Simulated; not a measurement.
Debugging an equation of state with a fit of ZrO2, space group P4_2/nmc (Python API).

Run as a notebook:

```python
import dft
from ase.eos import EquationOfState
from ase.units import GPa
import numpy as np

VECTORS = np.array([
    [3.5961, 0.0, 0.0],
    [0.0, 3.5961, 0.0],
    [0.0, 0.0, 5.177],
])
SITES = [
    ("Zr", [0.0, 0.0, 0.0]),
    ("Zr", [0.5, 0.5, 0.5]),
    ("O", [0.0, 0.5, 0.203]),
    ("O", [0.0, 0.5, 0.703]),
    ("O", [0.5, 0.0, 0.297]),
    ("O", [0.5, 0.0, 0.797]),
]
```

```python
def crystal_on(cell):
    crystal = dft.Crystal(lattice=dft.Lattice.of(cell))
    for symbol, position in SITES:
        crystal = crystal.atom(symbol, position)
    return crystal
```

```python
# uniform scaling of the cell
volumes, energies = [], []
for scale in np.linspace(0.95, 1.07, 5):
    cell = VECTORS * scale ** (1 / 3)
    model = (
        crystal_on(cell)
        .functional("pbesol")
        .basis(450)
        .occupations("Fixed")
        .scf(tolerance=1e-07)
        .kpoints(5, 5, 4)
    )
    r = model.run(threads=1).report
    volumes.append(abs(np.linalg.det(cell)) / len(SITES))
    energies.append(r["free_energy_ev"] / len(SITES))
    print(f"V = {volumes[-1]:8.4f} A^3/atom  F = {energies[-1]:.5f} eV/atom")
```

    Traceback (most recent call last):
      File "<cell 3>", line 7, in <module>
        .functional("pbesol")
         ^^^^^^^^^^
    AttributeError: 'Crystal' object has no attribute 'functional'

What is wrong, and how is it mended?

The fault: settings are called on the crystal, without .calculation(). Mended:

```diff
--- before
+++ after
@@
     model = (
-        crystal_on(cell)
+        crystal_on(cell).calculation()
         .functional("pbesol")
```

Run as a notebook:

(earlier cells as before)

In [3]:
```python
# uniform scaling of the cell
volumes, energies = [], []
for scale in np.linspace(0.95, 1.07, 5):
    cell = VECTORS * scale ** (1 / 3)
    model = (
        crystal_on(cell).calculation()
        .functional("pbesol")
        .basis(450)
        .occupations("Fixed")
        .scf(tolerance=1e-07)
        .kpoints(5, 5, 4)
    )
    r = model.run(threads=1).report
    volumes.append(abs(np.linalg.det(cell)) / len(SITES))
    energies.append(r["free_energy_ev"] / len(SITES))
    print(f"V = {volumes[-1]:8.4f} A^3/atom  F = {energies[-1]:.5f} eV/atom")
```
```text
V =  10.6002 A^3/atom  F = -1751.88429 eV/atom
V =  10.9349 A^3/atom  F = -1751.89939 eV/atom
V =  11.2697 A^3/atom  F = -1751.89784 eV/atom
V =  11.6044 A^3/atom  F = -1751.88206 eV/atom
V =  11.9392 A^3/atom  F = -1751.85406 eV/atom
```

In [4]:
```python
eos = EquationOfState(volumes, energies, eos="murnaghan")
v0, e0, bulk = eos.fit()
print(f"V0 = {v0:.4f} A^3/atom, E0 = {e0:.5f} eV/atom, B = {bulk / GPa:.1f} GPa")
eos.plot("eos.png")
```
```text
V0 = 11.0666 A^3/atom, E0 = -1751.90062 eV/atom, B = 246.9 GPa
```
Out [4]:
```text
<Axes: title={'center': 'murnaghan: E: -1751.901 eV, V: 11.067 Å$^3$, B: 246.948 GPa'}, xlabel='volume [Å$^3$]', ylabel='energy [eV]'>
```

Total energies depend on the potentials; only differences at equal settings carry meaning. The run is spin-unpolarised. Shape and fractional positions are held along the curve, so the bulk modulus is an upper value where they are free to relax. This is a high-temperature or high-pressure form, not the ambient phase. The structure is a deposited one; some such entries were measured under pressure or heat, so a shift against it needn't be the functional's error alone. Hardware and time: 11 s on 1 thread of Arm Neoverse V1, on a shared host, peak memory 0.4 GiB.

(Lines on the test bed's own set-up are left out of the output.)
